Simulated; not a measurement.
TaSe2, 3 atoms in the cell. The structure is trigonal, space group R3m (No. 160). The conventional cell has a = 3.472 Å, b = 3.472 Å, c = 20.218 Å, α = 90.00°, β = 90.00°, γ = 120.00°. Ta (site symmetry 3m) has 6 Se at 2.60 to 2.61 Å as nearest neighbours. Se (site symmetry 3m) is surrounded by 3 Ta at 2.61 Å. Se (site symmetry 3m) is surrounded by 3 Ta at 2.60 Å. Measurements of this composition are mostly on another form, of space group No. 194.

| Quantity | Value |
| --- | --- |
| Program | unnamed code |
| Task | elastic constants |
| Functional | PBEsol |
| Potentials or basis | built-in PAW |
| Cutoff | 420 eV (not typed: the program's choice for these potentials) |
| k mesh | 7 × 7 × 7 |
| Occupations | fermi-dirac, width 0.05 eV |
| Spin | no spin polarisation |
| Atoms under strain | clamped |

Potentials or basis: built-in PAW.

The run is started by

```bash
$ dft run input.yaml --threads 2 --pin off --max-ram 5632MiB --backend cpu --events-out ev --progress --plain --runs-dir out
```

Hardware: 2 threads of Intel(R) Xeon(R) Processor @ 2.70GHz, on a shared host.

Task: How long does it take, and how much memory?

Result: It took 93 s on 2 threads of Intel(R) Xeon(R) Processor @ 2.70GHz, with other jobs on the host, peak memory 0.6 GiB. Counts: scf iterations 62, plane waves 1373, k points 44, bands 27.
